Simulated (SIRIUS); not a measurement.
# PtS (P4_2/mmc) in SIRIUS: reference runs, part 3 of 4

SIRIUS 7.12.0.

## (5) Equation of state, PBEsol, 18.30 Å³/atom (volume scaled by 0.98)

sirius.json

```json
{
  "control": {
    "processing_unit": "cpu",
    "std_evp_solver_name": "lapack",
    "gen_evp_solver_name": "lapack",
    "verbosity": 2,
    "print_forces": false,
    "ortho_rf": true,
    "use_second_variation": true,
    "rmt_max": 3.0,
    "num_bands_to_print": 24,
    "save_wf": true
  },
  "parameters": {
    "electronic_structure_method": "full_potential_lapwlo",
    "xc_functionals": ["XC_GGA_X_PBE_SOL", "XC_GGA_C_PBE_SOL"],
    "core_relativity": "dirac",
    "valence_relativity": "iora",
    "num_fv_states": 59,
    "smearing": "fermi_dirac",
    "smearing_width": 0.0018374661,
    "pw_cutoff": 21,
    "gk_cutoff": 4.07,
    "lmax_apw": 11,
    "lmax_rho": 8,
    "lmax_pot": 8,
    "num_mag_dims": 0,
    "auto_rmt": 0,
    "ngridk": [8, 8, 5],
    "shiftk": [0, 0, 0],
    "num_dft_iter": 80,
    "energy_tol": 1e-07,
    "density_tol": 1e-05,
    "use_symmetry": true
  },
  "settings": {"tol_ne": 1e-10},
  "iterative_solver": {"type": "exact"},
  "mixer": {"type": "anderson", "beta": 0.5, "max_history": 8},
  "unit_cell": {
    "lattice_vectors": [[6.5592549877, 0.0, 0.0], [0.0, 6.5592549877, 0.0], [0.0, 0.0, 11.4805467351]],
    "atom_types": ["Pt", "S"],
    "atom_files": {"Pt": "Pt.json", "S": "S.json"},
    "atoms": {"Pt": [[0.0, 0.5, 0.0], [0.5, 0.0, 0.5]], "S": [[0.0, 0.0, 0.25], [0.0, 0.0, 0.75]]}
  }
}
```

Pt.json

```json
{
  "name": "platinum",
  "symbol": "Pt",
  "number": 78,
  "mass": 195.084,
  "rmin": 1e-06,
  "rmt": 2.26,
  "nrmt": 800,
  "rinf": 13.69,
  "core": "1s2s2p3s3p3d4s4p4d",
  "valence": [
    {"basis": [{"enu": 0.07, "dme": 0, "n": 0, "auto": 0}, {"enu": 0.07, "dme": 1, "n": 0, "auto": 0}]},
    {"l": 0, "n": 1, "basis": [{"enu": 0.17, "dme": 0, "n": 0, "auto": 0}]},
    {"l": 1, "n": 2, "basis": [{"enu": 0.17, "dme": 0, "n": 0, "auto": 0}]},
    {"l": 2, "n": 3, "basis": [{"enu": 0.17, "dme": 0, "n": 0, "auto": 0}]},
    {"l": 3, "n": 4, "basis": [{"enu": 0.17, "dme": 0, "n": 0, "auto": 0}]},
    {"l": 4, "n": 5, "basis": [{"enu": 0.17, "dme": 0, "n": 0, "auto": 0}]}
  ],
  "lo": [
    {"l": 0, "basis": [{"enu": 0.17, "dme": 0, "n": 0, "auto": 0}, {"enu": 0.17, "dme": 1, "n": 0, "auto": 0}]},
    {
      "l": 0,
      "basis": [{"enu": -3.3487, "dme": 0, "n": 5, "auto": 1}, {"enu": -3.3487, "dme": 1, "n": 5, "auto": 1}]
    },
    {
      "l": 0,
      "basis": [{"enu": -3.3487, "dme": 1, "n": 5, "auto": 1}, {"enu": 0.17, "dme": 0, "n": 0, "auto": 0}]
    },
    {"l": 0, "basis": [{"enu": 0.17, "dme": 0, "n": 0, "auto": 0}, {"enu": 3.3026, "dme": 0, "n": 0, "auto": 0}]},
    {"l": 1, "basis": [{"enu": 0.17, "dme": 0, "n": 0, "auto": 0}, {"enu": 0.17, "dme": 1, "n": 0, "auto": 0}]},
    {
      "l": 1,
      "basis": [{"enu": -1.6742, "dme": 0, "n": 5, "auto": 1}, {"enu": -1.6742, "dme": 1, "n": 5, "auto": 1}]
    },
    {
      "l": 1,
      "basis": [{"enu": -1.6742, "dme": 1, "n": 5, "auto": 1}, {"enu": 0.17, "dme": 0, "n": 0, "auto": 0}]
    },
    {"l": 1, "basis": [{"enu": 0.17, "dme": 0, "n": 0, "auto": 0}, {"enu": 3.7725, "dme": 0, "n": 0, "auto": 0}]},
    {"l": 2, "basis": [{"enu": 0.17, "dme": 0, "n": 0, "auto": 0}, {"enu": 0.17, "dme": 1, "n": 0, "auto": 0}]},
    {"l": 2, "basis": [{"enu": 0.17, "dme": 1, "n": 0, "auto": 0}, {"enu": 0.17, "dme": 2, "n": 0, "auto": 0}]},
    {"l": 2, "basis": [{"enu": 0.17, "dme": 0, "n": 0, "auto": 0}, {"enu": 3.2243, "dme": 0, "n": 0, "auto": 0}]},
    {"l": 3, "basis": [{"enu": 0.17, "dme": 0, "n": 0, "auto": 0}, {"enu": 0.17, "dme": 1, "n": 0, "auto": 0}]},
    {
      "l": 3,
      "basis": [{"enu": -2.2156, "dme": 0, "n": 4, "auto": 1}, {"enu": -2.2156, "dme": 1, "n": 4, "auto": 1}]
    },
    {
      "l": 3,
      "basis": [{"enu": -2.2156, "dme": 1, "n": 4, "auto": 1}, {"enu": 0.17, "dme": 0, "n": 0, "auto": 0}]
    },
    {"l": 3, "basis": [{"enu": 0.17, "dme": 0, "n": 0, "auto": 0}, {"enu": 4.7123, "dme": 0, "n": 0, "auto": 0}]},
    {"l": 4, "basis": [{"enu": 0.17, "dme": 0, "n": 0, "auto": 0}, {"enu": 0.17, "dme": 1, "n": 0, "auto": 0}]},
    {"l": 4, "basis": [{"enu": 0.17, "dme": 0, "n": 0, "auto": 0}, {"enu": 3.9291, "dme": 0, "n": 0, "auto": 0}]}
  ],
  "free_atom": [... radial grid and density of the free atom, the start of the SCF ...]
}
```

S.json

```json
{
  "name": "sulphur",
  "symbol": "S",
  "number": 16,
  "mass": 32.065,
  "rmin": 1e-06,
  "rmt": 1.96,
  "nrmt": 800,
  "rinf": 13.52,
  "core": "1s",
  "valence": [
    {"basis": [{"enu": 0.07, "dme": 0, "n": 0, "auto": 0}, {"enu": 0.07, "dme": 1, "n": 0, "auto": 0}]},
    {"l": 0, "n": 1, "basis": [{"enu": 0.0334, "dme": 0, "n": 0, "auto": 0}]},
    {"l": 1, "n": 2, "basis": [{"enu": 0.17, "dme": 0, "n": 0, "auto": 0}]},
    {"l": 2, "n": 3, "basis": [{"enu": 0.17, "dme": 0, "n": 0, "auto": 0}]},
    {"l": 3, "n": 4, "basis": [{"enu": 0.17, "dme": 0, "n": 0, "auto": 0}]}
  ],
  "lo": [
    {
      "l": 0,
      "basis": [{"enu": 0.0334, "dme": 0, "n": 0, "auto": 0}, {"enu": 0.0334, "dme": 1, "n": 0, "auto": 0}]
    },
    {
      "l": 0,
      "basis": [{"enu": 0.0334, "dme": 1, "n": 0, "auto": 0}, {"enu": 0.0334, "dme": 2, "n": 0, "auto": 0}]
    },
    {
      "l": 0,
      "basis": [{"enu": -7.3063, "dme": 0, "n": 2, "auto": 1}, {"enu": -7.3063, "dme": 1, "n": 2, "auto": 1}]
    },
    {
      "l": 0,
      "basis": [{"enu": 0.0334, "dme": 0, "n": 0, "auto": 0}, {"enu": 3.1571, "dme": 0, "n": 0, "auto": 0}]
    },
    {"l": 1, "basis": [{"enu": 0.17, "dme": 0, "n": 0, "auto": 0}, {"enu": 0.17, "dme": 1, "n": 0, "auto": 0}]},
    {
      "l": 1,
      "basis": [{"enu": -5.3182, "dme": 0, "n": 2, "auto": 1}, {"enu": -5.3182, "dme": 1, "n": 2, "auto": 1}]
    },
    {
      "l": 1,
      "basis": [{"enu": -5.3182, "dme": 1, "n": 2, "auto": 1}, {"enu": 0.17, "dme": 0, "n": 0, "auto": 0}]
    },
    {"l": 1, "basis": [{"enu": 0.17, "dme": 0, "n": 0, "auto": 0}, {"enu": 4.9597, "dme": 0, "n": 0, "auto": 0}]},
    {"l": 2, "basis": [{"enu": 0.17, "dme": 0, "n": 0, "auto": 0}, {"enu": 0.17, "dme": 1, "n": 0, "auto": 0}]},
    {"l": 2, "basis": [{"enu": 0.17, "dme": 1, "n": 0, "auto": 0}, {"enu": 0.17, "dme": 2, "n": 0, "auto": 0}]},
    {"l": 2, "basis": [{"enu": 0.17, "dme": 0, "n": 0, "auto": 0}, {"enu": 4.2308, "dme": 0, "n": 0, "auto": 0}]},
    {"l": 3, "basis": [{"enu": 0.17, "dme": 0, "n": 0, "auto": 0}, {"enu": 0.17, "dme": 1, "n": 0, "auto": 0}]}
  ],
  "free_atom": [... radial grid and density of the free atom, the start of the SCF ...]
}
```

sirius_start.json

```json
{
  "control": {
    "processing_unit": "cpu",
    "std_evp_solver_name": "lapack",
    "gen_evp_solver_name": "lapack",
    "verbosity": 1,
    "print_forces": false,
    "ortho_rf": true,
    "use_second_variation": true,
    "rmt_max": 3.0,
    "num_bands_to_print": 24,
    "save_wf": false
  },
  "parameters": {
    "electronic_structure_method": "full_potential_lapwlo",
    "xc_functionals": ["XC_LDA_X", "XC_LDA_C_PW"],
    "core_relativity": "dirac",
    "valence_relativity": "iora",
    "num_fv_states": 59,
    "smearing": "fermi_dirac",
    "smearing_width": 0.0055123983,
    "pw_cutoff": 21,
    "gk_cutoff": 3.26,
    "lmax_apw": 11,
    "lmax_rho": 8,
    "lmax_pot": 8,
    "num_mag_dims": 0,
    "auto_rmt": 0,
    "ngridk": [3, 3, 2],
    "shiftk": [0, 0, 0],
    "num_dft_iter": 30,
    "energy_tol": 0.01,
    "density_tol": 0.05,
    "use_symmetry": true
  },
  "settings": {"tol_ne": 1e-10},
  "iterative_solver": {"type": "exact"},
  "mixer": {"type": "anderson", "beta": 0.5, "max_history": 8},
  "unit_cell": {
    "lattice_vectors": [[6.5592549877, 0.0, 0.0], [0.0, 6.5592549877, 0.0], [0.0, 0.0, 11.4805467351]],
    "atom_types": ["Pt", "S"],
    "atom_files": {"Pt": "Pt.json", "S": "S.json"},
    "atoms": {"Pt": [[0.0, 0.5, 0.0], [0.5, 0.0, 0.5]], "S": [[0.0, 0.0, 0.25], [0.0, 0.0, 0.75]]}
  }
}
```

Potentials or basis: all-electron FP-LAPW, apw+lo standard.

The run is started by

```sh
$ OMP_NUM_THREADS=2 sirius.scf --input=sirius_start.json --output=start.json
$ OMP_NUM_THREADS=2 sirius.scf --input=sirius.json --output=output.json --task=1
```

The log of the run:

```text
[info] SIRIUS version : 7.12.0
[info] number of MPI ranks           : 1
[info] MPI grid                      : 1 1
[info] maximum number of OMP threads : 2
[fft] FFT context for density and potential
[fft] =====================================
[fft]   plane wave cutoff                     : 21
[fft]   grid size                             : 48 48 80   total : 184320
[fft]   grid limits                           : -23 24   -23 24   -39 40
[fft]   number of G-vectors within the cutoff : 77125
[fft]   number of G-shells                    : 5502
[fft] FFT context for coarse grid
[fft] =====================================
[fft]   plane wave cutoff                     : 8.14
[fft]   grid size                             : 20 20 32   total : 12800
[fft]   grid limits                           : -9 10   -9 10   -15 16
[fft]   number of G-vectors within the cutoff : 4477
[fft]   number of G-shells                    : 388
[unit cell] lattice vectors
[unit cell]   a1 :       6.5592549877      0.0000000000      0.0000000000
[unit cell]   a2 :       0.0000000000      6.5592549877      0.0000000000
[unit cell]   a3 :       0.0000000000      0.0000000000     11.4805467351
[unit cell] reciprocal lattice vectors
[unit cell]   b1 :       0.9579114273      0.0000000000      0.0000000000
[... 431 lines left out ...]
[generate_core_charge_density]   n,l,k : 3 1 2  energy :         -94.84222230
[generate_core_charge_density]   n,l,k : 3 2 2  energy :         -79.16809856
[generate_core_charge_density]   n,l,k : 3 2 3  energy :         -76.15808246
[generate_core_charge_density]   n,l,k : 4 0 1  energy :         -25.07886191
[generate_core_charge_density]   n,l,k : 4 1 1  energy :         -21.08486707
[... 32 lines left out ...]
[find] valence_eval_sum               :    -182.40333452
[find] core_eval_sum                  :  -22929.28856874
[find] kinetic energy                 :   42999.12820546
[find] enuc                           :  -47366.30790950
[find] <rho|V^{XC}>                   :    -992.98215094
[find] <rho|E^{XC}>                   :    -754.25031135
[find] <mag|B^{XC}>                   :       0.00000000
[find] <rho|V^{H}>                    :  -65117.83795779
[find] smearing (-TS)                 :      -0.00000266
[find] SCF correction                 :       0.00000576
[find] Total energy                   :  -37680.34898852 (Ha),  -75360.69797705 (Ry)
[find] Free energy (E-TS)             :  -37680.34899119 (Ha),  -75360.69798237 (Ry)
[find] band gap (eV)                  :       0.53486892
[find] Efermi                         :       0.30085844
[find] iteration : 8, RMS (target) : 9.1160e-06 (1.0000e-05) , energy difference (target) : -8.1316e-08 (1.0000e-07)
[find] converged after 9 SCF iterations!
[find] Charges and magnetic moments
[find] --------------------------------------------------------------------------------
[find] atom      charge    core leakage
[find] --------------------------------------------------------------------------------
[find]    0   75.705328    6.975576e-07
[find]    1   75.705328    6.975576e-07
[find]    2   13.827143    0.000000e+00
[find]    3   13.827143    0.000000e+00
[find] total core leakage    : 1.39511511e-06
[find] interstitial charge   : 8.935049
[find] total charge          : 187.999993
[find] Energy
[find] --------------------------------------------------------------------------------
[find] valence_eval_sum               :    -182.40333452
[find] core_eval_sum                  :  -22929.28856874
[find] kinetic energy                 :   42999.12820546
[find] enuc                           :  -47366.30790950
[find] <rho|V^{XC}>                   :    -992.98215094
[find] <rho|E^{XC}>                   :    -754.25031135
[find] <mag|B^{XC}>                   :       0.00000000
[find] <rho|V^{H}>                    :  -65117.83795779
[find] smearing (-TS)                 :      -0.00000266
[find] SCF correction                 :       0.00000576
[find] Total energy                   :  -37680.34898852 (Ha),  -75360.69797705 (Ry)
[find] Free energy (E-TS)             :  -37680.34899119 (Ha),  -75360.69798237 (Ry)
[find] band gap (eV)                  :       0.53486892
[find] Efermi                         :       0.30085844
```

Run time: 4.3 min. Hardware: 2 threads of Arm Neoverse V2, shared host; peak memory 1 GiB.

What came out:

```yaml
Free_energy: -1025334.5303 eV
Band_gap_on_the_k_mesh: 0.53 eV, direct
All_electrons_inside_the_program's_atomic_spheres: Pt 75.71; S 13.83 (radii Pt 2.26, S 1.96 bohr)
```

Caveat: spin-orbit coupling is left out, which moves the levels of the heavy elements; an odd mesh through Γ misses points on the zone boundary, where band edges often lie.

## (6) Equation of state, PBEsol, 19.05 Å³/atom (volume scaled by 1.02)

sirius.json: that of step 5 with these lines changed.

```diff
@@ -39,3 +39,3 @@
   "unit_cell": {
-    "lattice_vectors": [[6.5592549877, 0.0, 0.0], [0.0, 6.5592549877, 0.0], [0.0, 0.0, 11.4805467351]],
+    "lattice_vectors": [[6.6473091861, 0.0, 0.0], [0.0, 6.6473091861, 0.0], [0.0, 0.0, 11.6346664239]],
     "atom_types": ["Pt", "S"],
```

Pt.json

```json
{
  "name": "platinum",
  "symbol": "Pt",
  "number": 78,
  "mass": 195.084,
  "rmin": 1e-06,
  "rmt": 2.26,
  "nrmt": 800,
  "rinf": 13.69,
  "core": "1s2s2p3s3p3d4s4p4d",
  "valence": [
    {"basis": [{"enu": 0.05, "dme": 0, "n": 0, "auto": 0}, {"enu": 0.05, "dme": 1, "n": 0, "auto": 0}]},
    {"l": 0, "n": 1, "basis": [{"enu": 0.15, "dme": 0, "n": 0, "auto": 0}]},
    {"l": 1, "n": 2, "basis": [{"enu": 0.15, "dme": 0, "n": 0, "auto": 0}]},
    {"l": 2, "n": 3, "basis": [{"enu": 0.15, "dme": 0, "n": 0, "auto": 0}]},
    {"l": 3, "n": 4, "basis": [{"enu": 0.15, "dme": 0, "n": 0, "auto": 0}]},
    {"l": 4, "n": 5, "basis": [{"enu": 0.15, "dme": 0, "n": 0, "auto": 0}]}
  ],
  "lo": [
    {"l": 0, "basis": [{"enu": 0.15, "dme": 0, "n": 0, "auto": 0}, {"enu": 0.15, "dme": 1, "n": 0, "auto": 0}]},
    {
      "l": 0,
      "basis": [{"enu": -3.3687, "dme": 0, "n": 5, "auto": 1}, {"enu": -3.3687, "dme": 1, "n": 5, "auto": 1}]
    },
    {
      "l": 0,
      "basis": [{"enu": -3.3687, "dme": 1, "n": 5, "auto": 1}, {"enu": 0.15, "dme": 0, "n": 0, "auto": 0}]
    },
    {"l": 0, "basis": [{"enu": 0.15, "dme": 0, "n": 0, "auto": 0}, {"enu": 3.2826, "dme": 0, "n": 0, "auto": 0}]},
    {"l": 1, "basis": [{"enu": 0.15, "dme": 0, "n": 0, "auto": 0}, {"enu": 0.15, "dme": 1, "n": 0, "auto": 0}]},
    {
      "l": 1,
      "basis": [{"enu": -1.6942, "dme": 0, "n": 5, "auto": 1}, {"enu": -1.6942, "dme": 1, "n": 5, "auto": 1}]
    },
    {
      "l": 1,
      "basis": [{"enu": -1.6942, "dme": 1, "n": 5, "auto": 1}, {"enu": 0.15, "dme": 0, "n": 0, "auto": 0}]
    },
    {"l": 1, "basis": [{"enu": 0.15, "dme": 0, "n": 0, "auto": 0}, {"enu": 3.7525, "dme": 0, "n": 0, "auto": 0}]},
    {"l": 2, "basis": [{"enu": 0.15, "dme": 0, "n": 0, "auto": 0}, {"enu": 0.15, "dme": 1, "n": 0, "auto": 0}]},
    {"l": 2, "basis": [{"enu": 0.15, "dme": 1, "n": 0, "auto": 0}, {"enu": 0.15, "dme": 2, "n": 0, "auto": 0}]},
    {"l": 2, "basis": [{"enu": 0.15, "dme": 0, "n": 0, "auto": 0}, {"enu": 3.2043, "dme": 0, "n": 0, "auto": 0}]},
    {"l": 3, "basis": [{"enu": 0.15, "dme": 0, "n": 0, "auto": 0}, {"enu": 0.15, "dme": 1, "n": 0, "auto": 0}]},
    {
      "l": 3,
      "basis": [{"enu": -2.2356, "dme": 0, "n": 4, "auto": 1}, {"enu": -2.2356, "dme": 1, "n": 4, "auto": 1}]
    },
    {
      "l": 3,
      "basis": [{"enu": -2.2356, "dme": 1, "n": 4, "auto": 1}, {"enu": 0.15, "dme": 0, "n": 0, "auto": 0}]
    },
    {"l": 3, "basis": [{"enu": 0.15, "dme": 0, "n": 0, "auto": 0}, {"enu": 4.6923, "dme": 0, "n": 0, "auto": 0}]},
    {"l": 4, "basis": [{"enu": 0.15, "dme": 0, "n": 0, "auto": 0}, {"enu": 0.15, "dme": 1, "n": 0, "auto": 0}]},
    {"l": 4, "basis": [{"enu": 0.15, "dme": 0, "n": 0, "auto": 0}, {"enu": 3.9091, "dme": 0, "n": 0, "auto": 0}]}
  ],
  "free_atom": [... radial grid and density of the free atom, the start of the SCF ...]
}
```

S.json

```json
{
  "name": "sulphur",
  "symbol": "S",
  "number": 16,
  "mass": 32.065,
  "rmin": 1e-06,
  "rmt": 1.96,
  "nrmt": 800,
  "rinf": 13.52,
  "core": "1s",
  "valence": [
    {"basis": [{"enu": 0.05, "dme": 0, "n": 0, "auto": 0}, {"enu": 0.05, "dme": 1, "n": 0, "auto": 0}]},
    {"l": 0, "n": 1, "basis": [{"enu": 0.0134, "dme": 0, "n": 0, "auto": 0}]},
    {"l": 1, "n": 2, "basis": [{"enu": 0.15, "dme": 0, "n": 0, "auto": 0}]},
    {"l": 2, "n": 3, "basis": [{"enu": 0.15, "dme": 0, "n": 0, "auto": 0}]},
    {"l": 3, "n": 4, "basis": [{"enu": 0.15, "dme": 0, "n": 0, "auto": 0}]}
  ],
  "lo": [
    {
      "l": 0,
      "basis": [{"enu": 0.0134, "dme": 0, "n": 0, "auto": 0}, {"enu": 0.0134, "dme": 1, "n": 0, "auto": 0}]
    },
    {
      "l": 0,
      "basis": [{"enu": 0.0134, "dme": 1, "n": 0, "auto": 0}, {"enu": 0.0134, "dme": 2, "n": 0, "auto": 0}]
    },
    {
      "l": 0,
      "basis": [{"enu": -7.3263, "dme": 0, "n": 2, "auto": 1}, {"enu": -7.3263, "dme": 1, "n": 2, "auto": 1}]
    },
    {
      "l": 0,
      "basis": [{"enu": 0.0134, "dme": 0, "n": 0, "auto": 0}, {"enu": 3.1371, "dme": 0, "n": 0, "auto": 0}]
    },
    {"l": 1, "basis": [{"enu": 0.15, "dme": 0, "n": 0, "auto": 0}, {"enu": 0.15, "dme": 1, "n": 0, "auto": 0}]},
    {
      "l": 1,
      "basis": [{"enu": -5.3382, "dme": 0, "n": 2, "auto": 1}, {"enu": -5.3382, "dme": 1, "n": 2, "auto": 1}]
    },
    {
      "l": 1,
      "basis": [{"enu": -5.3382, "dme": 1, "n": 2, "auto": 1}, {"enu": 0.15, "dme": 0, "n": 0, "auto": 0}]
    },
    {"l": 1, "basis": [{"enu": 0.15, "dme": 0, "n": 0, "auto": 0}, {"enu": 4.9397, "dme": 0, "n": 0, "auto": 0}]},
    {"l": 2, "basis": [{"enu": 0.15, "dme": 0, "n": 0, "auto": 0}, {"enu": 0.15, "dme": 1, "n": 0, "auto": 0}]},
    {"l": 2, "basis": [{"enu": 0.15, "dme": 1, "n": 0, "auto": 0}, {"enu": 0.15, "dme": 2, "n": 0, "auto": 0}]},
    {"l": 2, "basis": [{"enu": 0.15, "dme": 0, "n": 0, "auto": 0}, {"enu": 4.2108, "dme": 0, "n": 0, "auto": 0}]},
    {"l": 3, "basis": [{"enu": 0.15, "dme": 0, "n": 0, "auto": 0}, {"enu": 0.15, "dme": 1, "n": 0, "auto": 0}]}
  ],
  "free_atom": [... radial grid and density of the free atom, the start of the SCF ...]
}
```

sirius_start.json: that of step 5 with these lines changed.

```diff
@@ -39,3 +39,3 @@
   "unit_cell": {
-    "lattice_vectors": [[6.5592549877, 0.0, 0.0], [0.0, 6.5592549877, 0.0], [0.0, 0.0, 11.4805467351]],
+    "lattice_vectors": [[6.6473091861, 0.0, 0.0], [0.0, 6.6473091861, 0.0], [0.0, 0.0, 11.6346664239]],
     "atom_types": ["Pt", "S"],
```

Potentials or basis: all-electron FP-LAPW, apw+lo standard.

The run is started by

```sh
$ OMP_NUM_THREADS=2 sirius.scf --input=sirius_start.json --output=start.json
$ OMP_NUM_THREADS=2 sirius.scf --input=sirius.json --output=output.json --task=1
```

It took 4.6 min on 2 threads of Arm Neoverse V2, shared host; peak memory 1.1 GiB.

The run converged. Its results:

```yaml
Free_energy: -1025334.4756 eV
Band_gap_on_the_k_mesh: 0.35 eV, direct
All_electrons_inside_the_program's_atomic_spheres: Pt 75.66; S 13.78 (radii Pt 2.26, S 1.96 bohr)
```

Caveat: spin-orbit coupling is left out, which moves the levels of the heavy elements; an odd mesh through Γ misses points on the zone boundary, where band edges often lie.

[end of part 3 of 4]
